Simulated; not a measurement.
Computed with DFT PBE, scalar-relativistic, plane waves, PAW. All cells share a 420 eV cutoff and Γ-centred k meshes spaced at most about 0.3 Å⁻¹ (2π included). No spin polarisation.

All energies are static (0 K, no zero-point motion).

Task: Order these relaxed structures of ZrCl4 by energy, lowest first, with the energy over the lowest of them.
A.

Space group P2 (No. 3). a = 6.129 Å, b = 6.001 Å, c = 7.330 Å, α = 90.00°, β = 111.76°, γ = 90.00°
| atom | site | symmetry | x | y | z |
| --- | --- | --- | --- | --- | --- |
| Zr | 1c | 2 | 0.5000 | 0.4172 | 0.0000 |
| Cl | 2e | 1 | 0.8063 | 0.6409 | 0.2000 |
| Cl | 2e | 1 | 0.6341 | 0.1934 | 0.8034 |

B.

Space group P2/c (No. 13). a = 6.993 Å, b = 8.207 Å, c = 6.358 Å, α = 90.00°, β = 107.52°, γ = 90.00°
```tsv
atom	site	symmetry	x	y	z
Zr	2e	2	0.0000	0.8491	0.7500
Cl	4g	1	0.7659	0.3335	0.0357
Cl	4g	1	0.2052	0.9029	0.4940
```

Result: B (0 meV/atom), A (54 meV/atom). Counting Cl atoms around Zr (those within 1.25 times the shortest such distance or 1.15 times the sum of covalent radii, 1.27 where that leaves under three): B has Zr 6; A has Zr 4. Origin: A, invented; B, reached from a cell as deposited in COD, among other starts.

No dispersion correction is applied, so the spacing and binding between layers, chains or molecules are poorly described (P2/c, P2), and this can change margins and order among such cells. Cells relaxed within their symmetry can be saddle points. Some types were kept out of the candidates beforehand, so the set may lack a known form.
